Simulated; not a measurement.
## Mo$_{2}$N: pressure against volume

Mo$_{2}$N, I4_1/amd, a = 4.253 Å, c = 8.029 Å. The structure is a COD entry; whether it is the stable form wasn't checked. The program: PBE, PAW, 420 eV, Γ-centred 12×12×12 mesh on 6 atoms, Gaussian smearing 0.10 eV; no spin polarisation. Shape and atoms are relaxed at each volume; pressure is positive in compression.

| V (Å³/atom) | P (GPa) |
| --- | --- |
| 10.653 | ? |
| 11.016 | 34.12 |
| 11.379 | 20.82 |
| 11.742 | 9.55 |
| 12.106 | 0.00 |
| 12.469 | -8.04 |
| 12.832 | -14.77 |
| 13.316 | -21.93 |

Problem. Take V0 = 12.106 Å³/atom, fit the third-order Birch–Murnaghan form to the other rows, and predict the missing pressure.

Solution. With the Eulerian strain f = ½[(V0/V)^(2/3) − 1] and y = P/[3f(1 + 2f)^(5/2)], the form is the line y = B0 + 1.5 B0 (B0′ − 4) f. Rows (f, y): 0.03246, 299.4; 0.02108, 296.9; 0.01028, 294.3; -0.00975, 288.7; -0.01904, 284.9; -0.03077, 278.5. Means f = 0.0007100, y = 290.45; Σ(Δf)² = 0.003005, ΣΔfΔy = 0.9565; the slope is their ratio. y = 290.2 + 318.3 f GPa, so B0 = 290.2 GPa and B0′ = 4 + 2 × (318.3)/(3 × 290.2) = 4.73. At V = 10.653, f = 0.04449, y = 304.36 and P = 50.27 GPa. The run gave 49.83 GPa, so the fit is 0.44 GPa too high, a small miss on the scale of the series.

Wall-clock times with 6 atoms in the input, where recorded: PBE fixed-volume relaxation (7 runs), 1.9 to 2.3 min each; PBE cell relaxation, 4.3 min. They ran on one thread of Arm Neoverse V1. This isn't a like-for-like benchmark. The hosts were shared, and the program was a development build.
